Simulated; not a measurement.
# CsH: the effect of functional

Crystal: CsH.

```
Cs H
1.0
     0.00000    3.22995    3.22995
     3.22995    0.00000    3.22995
     3.22995    3.22995    0.00000
Cs H
1 1
Direct
  0.00000 0.00000 0.00000
  0.50000 0.50000 0.50000
```

The cell isn't the ideal one: volume scaled by 1.04.

Alike in all runs:

* Program: an electronic-structure code
* Task: single point
* Potentials or basis: built-in PAW
* k mesh: 7 × 7 × 7
* Occupations: fermi-dirac, width 0.05 eV
* Spin: no spin polarisation

```tsv
functional	cutoff	gap on the mesh (eV)	pressure (GPa)
LDA	420 eV (not typed: the program's choice for these potentials)	2.27	-1.5
PBEsol	420 eV (not typed: the program's choice for these potentials)	?	?
r2SCAN	500 eV (not typed: the program's choice for these potentials)	2.94	-0.3
```

Question: What does the run with functional PBEsol give?

Answer: gap on the mesh 2.45 eV; pressure -0.8 GPa.

Caveats: odd divisions of the mesh miss points on the zone boundary, where band edges often lie, so the gap on the mesh can be too wide; spin-orbit coupling is left out, which moves the levels of the heavy elements; the PAW data sets come from PBE, with cores solved anew for the run's functional, which leaves a small shift of forces and pressure.

A k mesh can miss the band edges.

Wall time of the runs with 2 atoms in the input: LDA single point, 0.7 s; PBEsol single point, 0.76 s; r2SCAN single point, 1.7 s. They ran on 2 threads of Arm Neoverse V2. Launch command: `dft run input.yaml --threads 2 --pin off --max-ram 5632MiB --backend cpu --events-out ev --progress --plain --runs-dir out`. Each time covers all that its run computed. The hosts were shared, and the program was a development build.
